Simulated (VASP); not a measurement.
The system is LaRh3C.

```xyz
5
Lattice="4.2669 0.0000 0.0000 0.0000 4.2669 0.0000 0.0000 0.0000 4.2669" Properties=species:S:1:pos:R:3 pbc="T T T"
La    2.1335    2.1335    2.1335
Rh    2.1335    0.0000    0.0000
Rh    0.0000    2.1335    0.0000
Rh    0.0000    0.0000    2.1335
C     0.0000    0.0000    0.0000
```

The cell is a database's computed one.

```yaml
Program: VASP 6.6.1
Task: relaxation of cell and atoms
Functional: PBEsol
Potentials_or_basis: VASP PAW PBE potentials, release 64 (La, Rh_pv, C)
Cutoff: 600 eV
k_mesh: 6 × 6 × 6
Occupations: gaussian, width 0.03 eV
Spin: no spin polarisation
```

At the start: pressure -9.2 GPa; volume 15.54 Å³/atom.

Where does the relaxation end?

Over 4 steps the energy falls by 23.1 meV/atom and the volume is 14.77 Å³/atom (-5.0 %); space group Pm-3m (No. 221, to 0.05 Å).

The path:
```tsv
step	energy change (eV)	largest force (eV/Å)	pressure (GPa)	volume (Å³)
1	0.0000	0.0000	-9.18	77.69
2	0.2140	0.0000	19.92	68.10
3	-0.1152	0.0000	-0.30	73.92
4	-0.1153	0.0000	0.03	73.83
```

Final structure:
```yaml
crystal:
  lattice:
    - [4.19505, 0.00000, 0.00000]
    - [0.00000, 4.19505, 0.00000]
    - [0.00000, 0.00000, 4.19505]
  atoms:
    - { symbol: La, position: [0.50000, 0.50000, 0.50000] }
    - { symbol: Rh, position: [0.50000, 0.00000, 0.00000] }
    - { symbol: Rh, position: [0.00000, 0.50000, 0.00000] }
    - { symbol: Rh, position: [0.00000, 0.00000, 0.50000] }
    - { symbol: C, position: [0.00000, 0.00000, 0.00000] }
```

Caveat: the PAW data sets were made with another functional, which shifts forces and pressure a little.

Time and hardware: the PBEsol cell relaxation behind this (5 atoms in its input) took 2.5 min of wall time on one MPI rank of Intel Xeon Platinum 8559C (Emerald Rapids). The command was `mpirun -np 1 vasp_std > vasp.out`. The host was shared, so the time is rough.
